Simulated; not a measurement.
**One structure, 3 elements: VRu, NbRu, TaRu**

Plane-wave DFT with scalar-relativistic PAW potentials, cutoff 420 eV, Γ-centred meshes chosen by cell and gap, Gaussian smearing with energies taken to zero width. Every cell was relaxed (cell and atoms) in a run of its own, within the symmetry of its start. Functional: PBEsol.

All members share space group Pm-3m and the same sites; only the element on one set of sites changes (V, Nb, Ta). Members needn't be the stable form of their composition. Energies over the elements, where given, are against the elements' standard states in the same functional (H₂, N₂, O₂ and halogens uncorrected, Hg as a solid). The first member:

Space group Pm-3m (No. 221). a = 2.971 Å, b = 2.971 Å, c = 2.971 Å, α = 90.00°, β = 90.00°, γ = 90.00°
```json
{"atom": "V", "site": "1b", "symmetry": "m-3m", "x": "0.5000", "y": "0.5000", "z": "0.5000"}
{"atom": "Ru", "site": "1a", "symmetry": "m-3m", "x": "0.0000", "y": "0.0000", "z": "0.0000"}
```

| compound | V (Å³/atom) | a (Å) | energy over elements (eV/atom) | largest moment (μB) |
| --- | --- | --- | --- | --- |
| VRu | 13.12 | 2.971 | -0.214 | 0.27 |
| TaRu | 15.48 | 3.140 | -0.255 | no spin |

Q: Predict the member with Nb.

A: V (Å³/atom) 15.47, a (Å) 3.139, energy over elements (eV/atom) -0.144, largest moment (μB) no spin. Interpolating linearly in period between V and Ta would give 14.30 Å³/atom (7.6 % too small), with -0.235 eV/atom over the elements. Over the whole series the volume grows at each step down the group; all are metallic on the mesh; binding against the elements is strongest for Ta. Ta is hardly larger than Nb here (15.48 against 15.47 Å³/atom), as one expects from the lanthanide contraction and relativistic shrinking of 6s.

Spin-orbit coupling is left out, which matters for the bands of heavy elements. Magnetic cells started from one order each; another order can shift an energy by tens of meV per atom.

Time and hardware: 7 timed runs behind this took 1 to 65 s of wall time each (median 4.1 s), on 1 to 4 threads of various Arm Neoverse and Intel Xeon processors (where recorded). Launch command of the longest: `dft run input.yaml --threads 1 --pin off --max-ram 2560MiB --backend cpu --events-out ev --progress --plain --runs-dir out`. Some hosts were shared with other jobs. The program was a development build.
